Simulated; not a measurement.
# MgSi (C2/m): reference runs

Aim: a first look at MgSi with PBEsol, on the cell as given and on a disturbed one.

Everything below comes from runs of the program. Logs are shortened: lines on timing, memory, paths and dates and some standing lists are left out, and cuts for length are marked.

## (1) Starting point

The structure is monoclinic, space group C2/m (No. 12). The conventional cell has a = 10.661 Å, b = 2.966 Å, c = 4.776 Å, α = 90.00°, β = 110.25°, γ = 90.00°. Si (site symmetry m) is surrounded by 2 Si at 2.58 Å and 5 Mg at 2.82 to 2.92 Å. Around Mg (site symmetry m) lie 7 Si at 2.82 to 2.99 Å and 3 Mg at 2.97 to 3.07 Å.

The cell comes from a database or a generator and needn't be the stable form of this composition.

## (2) Single point, PBEsol

The input, input.yaml:

```yaml
crystal:
  lattice:
    - [5.330401, -1.48281, 0.0]
    - [5.330401, 1.48281, 0.0]
    - [-1.652705, 0.0, 4.480628]
  atoms:
    - { symbol: Si, position: [0.347517, 0.347517, 0.158369] }
    - { symbol: Si, position: [0.652483, 0.652483, 0.841631] }
    - { symbol: Mg, position: [0.105793, 0.105793, 0.314048] }
    - { symbol: Mg, position: [0.894207, 0.894207, 0.685952] }
kpoints:
  mp_grid: { grid: [9, 9, 6] }
scf:
  occupations: { method: fermi_dirac, width: 0.05 }
hamiltonian:
  xc: pbesol
  pseudopotentials: { kind: all_electron, lapw: { basis_error: 0.001 } }
output:
  forces: true
  stress: true
  eigenvalues: true
  populations: true
```

Potentials or basis: all-electron LAPW, scalar-relativistic.

On the command line:

```console
$ dft run input.yaml --threads 2 --pin off --max-ram 8192MiB --backend cpu --events-out ev --progress --plain --runs-dir out
```

What it wrote:

```text
Warning: RAYON_NUM_THREADS=2 ignored (pool sized by the plan → 2); use --threads N
Si: projections on atomic orbitals take those of the free atom 1s2 2s2 2p6 3s2 3p2, of charge +0.00 (hamiltonian.pseudopotentials.projection_atoms)
Mg: projections on atomic orbitals take those of the free atom 1s2 2s2 2p6 3s2, of charge +0.00 (hamiltonian.pseudopotentials.projection_atoms)
LAPW: plane waves up to 6.576 Å⁻¹, error target 1.0e-3 eV per atom; small_component_spin mean_spin; Mg in spheres of 1.370 Å, 10 of its electrons in bands, Dirac shells []; Si in spheres of 1.288 Å, 12 of its electrons in bands, Dirac shells [] (how accurate: hamiltonian.pseudopotentials.lapw.basis_error, Limitations)
Engine: dft, aarch64-unknown-linux-gnu
Pseudopotentials: kind: all_electron
Pseudopotential: Si, LAPW, valence charge 12, lapw/all_electron/scalar/gaussian/Si, Koelling and Harmon's equation, gaussian nucleus
Pseudopotential: Mg, LAPW, valence charge 10, lapw/all_electron/scalar/gaussian/Mg, Koelling and Harmon's equation, gaussian nucleus
Functional definition: PBEsol
  exchange = pbesol_x
  correlation = pbesol_c
Crystal: 4 atoms, lattice volume = 70.830 Å³
Basis set: ecut = 164.74335696135472 eV, 331 PW (Γ), FFT grids on a1−a2, a2, a3, exchange–correlation at level 2
Bands: 27, of which v1, the nominal top of the filled ones, is band 22 counted from 1 (21 counted from 0)
Symmetry: 4 space group operations
Space group: C2/m (ITA 12), of the structure as read, at distance tolerance 4.1e-5 Å
k-points: 140 of 486
Non-local potential: Si, projectors of the file, none
Non-local potential: Mg, projectors of the file, none
Initial density: superposition of atomic densities (chi_scale 0.1, normalization cell, long waves kept (reshape's long-wave potential 0.01 eV rms))
Initial wavefunctions: plane waves of lowest kinetic energy (no species holds an atomic orbital)
Functional: x = pbesol(κ = 0.804, μ = 0.12345679012345678), c = pbesol(β = 0.046)
iter 1 solved again at ethr=2.09e-3 eV; its pass at ethr=1.00e-1 eV (dr2=9.22e-1 eV) is discarded
SCF iter   1: F=—  HF=-26635.434067 eV  |F-HF|=—  |Δ(HF+E_count)|=         —  Δρ=2.20e-2  dr2=9.23e-1  ethr=2.09e-3  ⟨swp⟩=2.0  Hψ=26542  notcnv=0
preconditioner: auto → Kerker (q_TF=auto, 2.520 Å⁻¹)  [metal: Δε(μ)=0.014 eV  Ē_g=7.622 eV  σ=0.050 eV  W_gap=0.07  n_scr=20 (ndim 8)  ℏωp=15.3 eV  f_vac=0.000  D(μ)=1.24/eV (n_scr^D=6)]
SCF iter   2: F=—  HF=-26635.258797 eV  |F-HF|=—  |Δ(HF+E_count)|=   1.75e-1  Δρ=1.52e-2  dr2=4.70e-1  ethr=2.09e-3  ⟨swp⟩=2.0  Hψ=10920  notcnv=0
iter 3 solved again at ethr=9.17e-5 eV; its pass at ethr=1.07e-3 eV (dr2=4.04e-2 eV) is discarded
SCF iter   3: F=—  HF=-26635.123056 eV  |F-HF|=—  |Δ(HF+E_count)|=   1.36e-1  Δρ=4.27e-3  dr2=4.00e-2  ethr=9.17e-5  ⟨swp⟩=2.0  Hψ=19040  notcnv=0
SCF iter   4: F=—  HF=-26635.115143 eV  |F-HF|=—  |Δ(HF+E_count)|=         —  Δρ=8.25e-4  dr2=7.81e-4  ethr=9.08e-5  ⟨swp⟩=2.7  Hψ=11058  notcnv=0
the basis was enlarged: its passes take 309.1 KiB over the memory plan, 2 of 2 planned eigensolver slots
SCF iter   5: F=—  HF=-26635.113220 eV  |F-HF|=—  |Δ(HF+E_count)|=   1.92e-3  Δρ=4.28e-4  dr2=1.73e-4  ethr=1.78e-6  ⟨swp⟩=2.6  Hψ=10366  notcnv=0
SCF iter   6: F=—  HF=-26635.113214 eV  |F-HF|=—  |Δ(HF+E_count)|=   5.85e-6  Δρ=1.51e-4  dr2=2.04e-5  ethr=3.93e-7  ⟨swp⟩=2.0  Hψ=10249  notcnv=0
SCF iter   7: F=—  HF=-26635.113213 eV  |F-HF|=—  |Δ(HF+E_count)|=   5.24e-7  Δρ=2.14e-5  dr2=3.78e-7  ethr=4.64e-8  ⟨swp⟩=2.0  Hψ=10249  notcnv=0
SCF iter   8: F=—  HF=-26635.113213 eV  |F-HF|=—  |Δ(HF+E_count)|=   3.22e-7  Δρ=1.12e-5  dr2=1.16e-7  ethr=8.59e-10  ⟨swp⟩=2.2  Hψ=10277  notcnv=0
SCF iter   9: F=-26635.113213 eV  HF=-26635.113213 eV  |F-HF|=1.72e-9  |Δ(HF+E_count)|=   1.13e-8  Δρ=1.96e-6  dr2=3.94e-9  ethr=2.63e-10  ⟨swp⟩=2.1  Hψ=10258  notcnv=0
SCF 1 converged in 9 iterations: F = -26635.113213 eV  dr2 = 3.94e-9
SCF converged after 9 iterations
Free energy (F): -26635.113213 eV
Harris-Foulkes:  -26635.113213 eV  (|F-HF|=1.72e-9)
Internal energy: -26635.100727 eV  (E = F + TS)
E sigma→0 (E₀):  -26635.106970 eV
Entropy (-TS):   -0.012486 eV (-3.121 meV/atom)
Fermi energy:    8.478125 eV
--- Per-component energies (eV) ---
  E_band       = -2111.752197
  E_kinetic    = 26685.919899
  E_xc         = -1978.298028
  E_electrostatic = -51342.722598  (all electrons and nuclei)
  E_smearing   = -0.012486  (= −TS)
  E_closure    = 0.000000  (closes the sum)
  E_atoms      = -26620.284126  (free atoms, spherical and without spin; not in F)
  Σ components = -26635.113213   (vs F -26635.113213, Δ=0.00e0)
  Basis errors (estimates in eV, not in F): energy 3.9e-4 per atom: plane waves 3.5e-4 (1.9e-4 summed), levels above the bands 4.2e-37, relativity 1.2e-9, radial functions 4.3e-5, core shells 5.1e-11; eigenvalues (radial functions only) 3.3e-6; not estimated: angular momenta, meshes, grids; target (lapw.basis_error) 1.0e-3; muffin-tin radii Mg 1.370 Å, Si 1.288 Å
--- Forces (eV/Å), atoms counted from 1 ---
  atom   1  Si    -0.12476796     0.00000000    -0.12548650
  atom   2  Si     0.12476796    -0.00000000     0.12548650
  atom   3  Mg     0.02476031     0.00000000    -0.00592807
  atom   4  Mg    -0.02476031    -0.00000000     0.00592807
  max |Σ_I F_I| component: 0.00e0 eV/Å
--- Stress (GPa, compression-positive) ---
       -3.197416       0.000000      -0.661310
        0.000000       2.191119       0.000000
       -0.661310       0.000000      -1.908562
  P = ⅓ Tr σ = -0.9716 GPa (-9.716 kbar)
--- Band table (eV; the first three rows and the last of 140) ---
  k-point 0: bands = ["-125.3612", "-125.3602", "-81.6726", "-81.6699", "-81.6483", "-81.6425", "-81.6172", "-81.6168", "-67.1857", "-67.1840", "-34.1453", "-34.1305", "-34.1279", "-34.1235", "-34.1234", "-34.1230", "-2.9226", "1.9012", "3.4373", "5.2569", "5.6997", "7.7080", "8.0632", "12.1430", "14.2827", "14.3599", "14.8989"]
  k-point 1: bands = ["-125.3612", "-125.3602", "-81.6726", "-81.6699", "-81.6483", "-81.6425", "-81.6172", "-81.6168", "-67.1856", "-67.1841", "-34.1443", "-34.1318", "-34.1271", "-34.1240", "-34.1236", "-34.1229", "-2.7865", "1.4059", "3.8507", "4.4071", "5.6675", "8.3990", "9.4175", "12.1228", "12.1381", "14.5144", "14.9823"]
  k-point 2: bands = ["-125.3612", "-125.3602", "-81.6726", "-81.6699", "-81.6483", "-81.6425", "-81.6172", "-81.6168", "-67.1853", "-67.1844", "-34.1415", "-34.1345", "-34.1262", "-34.1249", "-34.1243", "-34.1225", "-2.4464", "0.5822", "3.5584", "4.3237", "5.8433", "9.5472", "10.6806", "11.9103", "12.1325", "14.8756", "15.0346"]
  k-point 139: bands = ["-125.3612", "-125.3603", "-81.6727", "-81.6701", "-81.6481", "-81.6426", "-81.6172", "-81.6168", "-67.1851", "-67.1839", "-34.1449", "-34.1326", "-34.1282", "-34.1276", "-34.1248", "-34.1231", "-1.9862", "1.2497", "2.1172", "3.3109", "8.6275", "10.0816", "10.4688", "12.4607", "12.5193", "12.8141", "14.7188"]
--- Löwdin populations: 4 sites ---
  site symbol       q [e]
     0     Si     14.9755
     1     Si     14.9755
     2     Mg     10.7635
     3     Mg     10.7635
  spilling = 0.010038 (of n_electrons = 52.000000)
```

It took 16 s on 2 threads of Arm Neoverse V2, shared host; peak memory 0.53 GiB.

What came out:

* Free energy: -26635.1132 eV
* Pressure: -1.0 GPa
* Largest force: 0.177 eV/Å
* Band gap on the k mesh: none (metal or under the smearing width)
* Loewdin charges: Si -0.98; Mg +1.24 e

Forces on the atoms (eV/Å):
```
Si  -0.125  0.000 -0.125
Si   0.125  0.000  0.125
Mg   0.025  0.000 -0.006
Mg  -0.025  0.000  0.006
```

Stress tensor (GPa, compression positive):
```
-3.20  0.00 -0.66
 0.00  2.19  0.00
-0.66  0.00 -1.91
```

Caveat: the atomic charges don't sum to the cell's charge.

## (3) Single point, PBEsol (atoms moved at random, drawn with an rms of 0.05 Å)

The input, input.yaml:

```yaml
crystal:
  lattice:
    - [5.330401, -1.48281, 0.0]
    - [5.330401, 1.48281, 0.0]
    - [-1.652705, 0.0, 4.480628]
  atoms:
    - { symbol: Si, position: [0.352879, 0.347042, 0.161081] }
    - { symbol: Si, position: [0.66578, 0.642541, 0.854637] }
    - { symbol: Mg, position: [0.098763, 0.112836, 0.322274] }
    - { symbol: Mg, position: [0.907431, 0.895376, 0.688587] }
kpoints:
  mp_grid: { grid: [9, 9, 6] }
scf:
  occupations: { method: fermi_dirac, width: 0.05 }
hamiltonian:
  xc: pbesol
  pseudopotentials: { kind: all_electron, lapw: { basis_error: 0.001 } }
output:
  forces: true
  stress: true
  eigenvalues: true
  populations: true
```

Potentials or basis: all-electron LAPW, scalar-relativistic.

On the command line:

```console
$ dft run input.yaml --threads 2 --pin off --max-ram 8192MiB --backend cpu --events-out ev --progress --plain --runs-dir out
```

What it wrote:

```text
Warning: RAYON_NUM_THREADS=2 ignored (pool sized by the plan → 2); use --threads N
Si: projections on atomic orbitals take those of the free atom 1s2 2s2 2p6 3s2 3p2, of charge +0.00 (hamiltonian.pseudopotentials.projection_atoms)
Mg: projections on atomic orbitals take those of the free atom 1s2 2s2 2p6 3s2, of charge +0.00 (hamiltonian.pseudopotentials.projection_atoms)
LAPW: plane waves up to 6.676 Å⁻¹, error target 1.0e-3 eV per atom; small_component_spin mean_spin; Mg in spheres of 1.356 Å, 10 of its electrons in bands, Dirac shells []; Si in spheres of 1.275 Å, 12 of its electrons in bands, Dirac shells [] (how accurate: hamiltonian.pseudopotentials.lapw.basis_error, Limitations)
Engine: dft, aarch64-unknown-linux-gnu
Pseudopotentials: kind: all_electron
Pseudopotential: Si, LAPW, valence charge 12, lapw/all_electron/scalar/gaussian/Si, Koelling and Harmon's equation, gaussian nucleus
Pseudopotential: Mg, LAPW, valence charge 10, lapw/all_electron/scalar/gaussian/Mg, Koelling and Harmon's equation, gaussian nucleus
Functional definition: PBEsol
  exchange = pbesol_x
  correlation = pbesol_c
Crystal: 4 atoms, lattice volume = 70.830 Å³
Basis set: ecut = 169.7815710942583 eV, 349 PW (Γ), FFT grids on a1−a2, a2, a3, exchange–correlation at level 2
Bands: 27, of which v1, the nominal top of the filled ones, is band 22 counted from 1 (21 counted from 0)
[... 38 lines left out ...]
  Basis errors (estimates in eV, not in F): energy 4.0e-4 per atom: plane waves 3.6e-4 (1.9e-4 summed), levels above the bands 6.7e-37, relativity 1.0e-9, radial functions 4.1e-5, core shells 4.7e-11; eigenvalues (radial functions only) 2.3e-6; not estimated: angular momenta, meshes, grids; target (lapw.basis_error) 1.0e-3; muffin-tin radii Mg 1.356 Å, Si 1.275 Å
--- Forces (eV/Å), atoms counted from 1 ---
  atom   1  Si    -0.13885960    -0.00051932    -0.16448083
  atom   2  Si     0.24429017     0.06698495     0.05839889
  atom   3  Mg     0.10817596    -0.07189724     0.05341984
  atom   4  Mg    -0.21360471     0.00543243     0.05266087
  max |Σ_I F_I| component: 1.81e-6 eV/Å
--- Stress (GPa, compression-positive) ---
       -2.813693      -0.045917      -0.407217
       -0.045917       2.164078       0.101550
       -0.407217       0.101550      -1.958277
  P = ⅓ Tr σ = -0.8693 GPa (-8.693 kbar)
--- Band table (eV; the first three rows and the last of 244) ---
  k-point 0: bands = ["-125.3652", "-125.3621", "-81.6754", "-81.6713", "-81.6501", "-81.6433", "-81.6236", "-81.6208", "-67.1818", "-67.1799", "-34.1405", "-34.1287", "-34.1250", "-34.1192", "-34.1185", "-34.1180", "-2.9281", "1.8848", "3.3805", "5.2979", "5.7426", "7.7080", "8.0587", "12.1359", "14.2973", "14.3787", "14.8438"]
  k-point 1: bands = ["-125.3652", "-125.3621", "-81.6754", "-81.6713", "-81.6501", "-81.6433", "-81.6237", "-81.6208", "-67.1817", "-67.1800", "-34.1397", "-34.1299", "-34.1241", "-34.1194", "-34.1186", "-34.1182", "-2.7936", "1.3959", "3.7978", "4.4274", "5.6886", "8.4644", "9.3764", "12.1228", "12.1440", "14.4644", "15.0225"]
  k-point 2: bands = ["-125.3652", "-125.3621", "-81.6754", "-81.6713", "-81.6501", "-81.6433", "-81.6237", "-81.6208", "-67.1814", "-67.1803", "-34.1375", "-34.1321", "-34.1228", "-34.1201", "-34.1194", "-34.1180", "-2.4589", "0.5884", "3.5745", "4.2531", "5.8697", "9.5575", "10.7264", "11.8941", "12.1196", "14.8185", "15.0733"]
  k-point 243: bands = ["-125.3650", "-125.3621", "-81.6763", "-81.6734", "-81.6481", "-81.6446", "-81.6236", "-81.6208", "-67.1787", "-67.1774", "-34.1573", "-34.1549", "-34.1325", "-34.1274", "-34.1223", "-34.1151", "0.8673", "1.9033", "3.4024", "6.2188", "6.5360", "8.0127", "8.9562", "9.8702", "10.4293", "11.1179", "11.6978"]
--- Löwdin populations: 4 sites ---
  site symbol       q [e]
     0     Si     14.9679
     1     Si     14.9727
     2     Mg     10.7686
     3     Mg     10.7679
  spilling = 0.010057 (of n_electrons = 52.000000)
```

It took 52 s on 2 threads of Arm Neoverse V2, shared host; peak memory 0.69 GiB.

Results:

- Free energy: -26635.1028 eV
- Pressure: -0.9 GPa
- Largest force: 0.260 eV/Å
- Band gap on the k mesh: none (metal or under the smearing width)
- Loewdin charges: Si -0.97; Mg +1.23 e

Forces on the atoms (eV/Å):
```
Si  -0.139 -0.001 -0.164
Si   0.244  0.067  0.058
Mg   0.108 -0.072  0.053
Mg  -0.214  0.005  0.053
```

Caveat: the atomic charges don't sum to the cell's charge.
